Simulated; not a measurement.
Does AlGa3N4 in Pm form from AlN and GaN?

Plane-wave DFT with scalar-relativistic PAW potentials, cutoff 420 eV, Γ-centred meshes chosen by cell and gap, Gaussian smearing with energies taken to zero width. Every cell was relaxed (cell and atoms) in a run of its own, within the symmetry of its start. Functional: LDA.

The ternary relaxed to Pm, 8 atoms in the computed cell, a = 5.097 Å, b = 3.136 Å, c = 5.427 Å, β = 90.0°; sites (symmetry × multiplicity) Al m × 1, Ga m × 1 + m × 1 + m × 1, N m × 1 + m × 1 + m × 1 + m × 1.

Total energies hold large constants for each element; a whole number of eV per atom of each element is taken off below, which cancels in a balanced reaction.

```csv
compound,lowest structure computed,structures tried,V (Å³/atom),gap on mesh (eV),"E (eV per formula unit, common shift removed)"
AlGa3N4,Pm,2,10.85,2.62,-6.1111
AlN,P6_3mc,2,10.21,4.42,-2.8571
GaN,P6_3mc,3,11.05,2.13,-1.0947
```

Problem. Balance the reaction and work out its energy at 0 K.

Solution. The balance is AlN + 3 GaN → AlGa3N4. ΔE = 0.030 eV per formula unit, 3.7 meV/atom, and the volume changes by 0.0 %. This form of the ternary lies above these binaries, so at 0 K it is at best metastable, by at least this much: a few tens of meV per atom are within reach of entropy at synthesis temperatures (k_BT is 86 meV at 1000 K), though mixing entropy favours a disordered solid solution, not this ordered cell. Against the elements it is bound by 1.00 eV/atom, many times the size of this reaction energy: the binaries together are bound more strongly still, and stability is decided by the small difference. A lower form of a binary that wasn't tried would raise the value, and a lower form of the ternary would lower it.

Cost: 6 timed runs behind this took 0.66 to 61 s of wall time each (median 22 s), on 1 to 4 threads of various AMD EPYC and Intel Xeon processors (where recorded). Launch command of the longest: `dft run input.yaml --threads 4 --pin off --max-ram 12288MiB --backend cpu --events-out ev --progress --plain --runs-dir out`. Some hosts were shared with other jobs. The program was a development build.
